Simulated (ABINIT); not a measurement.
The system is Nb2AsC.

```xyz
8
Lattice="3.3572 0.0000 0.0000 -1.6786 2.9075 0.0000 0.0000 0.0000 11.9320" Properties=species:S:1:pos:R:3 pbc="T T T"
Nb    0.0000    1.9383    1.1296
Nb    1.6786    0.9692    7.0955
Nb    1.6786    0.9692   10.8024
Nb    0.0000    1.9383    4.8364
As    0.0000    1.9383    8.9490
As    1.6786    0.9692    2.9830
C     0.0000    0.0000    0.0000
C     0.0000    0.0000    5.9660
```

The cell comes from a database or a generator and needn't be the stable form of this composition.

| Quantity | Value |
| --- | --- |
| Program | ABINIT 10.8.3 (patched build) |
| Task | relaxation of cell and atoms |
| Functional | LDA |
| Potentials or basis | JTH PAW LDA v2.0 |
| Cutoff | 517 eV |
| k mesh | 6 × 6 × 2 |
| Occupations | fermi-dirac, width 0.05 eV |
| Spin | no spin polarisation |

At the start: pressure -11.6 GPa; volume 14.56 Å³/atom.

Where does the relaxation end?

Over 15 steps the energy falls by 29.1 meV/atom and the volume is 13.80 Å³/atom (-5.2 %); space group P6_3/mmc (No. 194, to 0.05 Å).

The path:
| step | energy change (eV) | largest force (eV/Å) | pressure (GPa) | volume (Å³) |
| --- | --- | --- | --- | --- |
| 1 | 0.0000 | 0.4109 | -11.57 | 116.47 |
| 2 | -0.2054 | 0.0665 | -4.00 | 112.40 |
| 3 | -0.2190 | 0.3947 | 0.67 | 109.90 |
| 4 | -0.2137 | 0.4714 | 2.12 | 109.79 |
| 5 | -0.2283 | 0.2059 | -0.29 | 110.45 |
| 6 | -0.2299 | 0.1399 | -0.21 | 110.45 |
| 7 | -0.2316 | 0.0103 | 0.09 | 110.40 |
| 8 | -0.2317 | 0.0162 | 0.09 | 110.41 |
| 9 | -0.2208 | 0.2951 | 0.20 | 110.47 |
| 10 | -0.2328 | 0.0078 | 0.00 | 110.43 |
| 11 | -0.2329 | 0.0104 | -0.05 | 110.44 |
| 12 | -0.2330 | 0.0247 | -0.09 | 110.44 |
| 13 | -0.2331 | 0.0208 | -0.06 | 110.43 |
| 14 | -0.2331 | 0.0055 | 0.00 | 110.40 |
| 15 | -0.2331 | 0.0012 | 0.01 | 110.40 |

Final structure:
```
Nb As C
1.0
     3.28781    0.00000    0.00000
    -1.64390    2.84733    0.00000
     0.00000    0.00000   11.79320
Nb As C
4 2 2
Direct
  0.33333 0.66667 0.09446
  0.66667 0.33333 0.59446
  0.66667 0.33333 0.90554
  0.33333 0.66667 0.40554
  0.33333 0.66667 0.75000
  0.66667 0.33333 0.25000
  0.00000 0.00000 0.00000
  0.00000 0.00000 0.50000
```

Caveat: the k mesh is coarse (spacing up to 0.36 Å⁻¹), so the values aren't converged.

The LDA cell relaxation behind this (8 atoms in its input) needed 9.3 min of wall time on 4 MPI ranks of Intel Xeon Platinum 8375C (Ice Lake). Launch command: `mpirun --bind-to none -np 4 abinit run.abi > log 2>&1`. The host was shared with other jobs, which can slow a run.
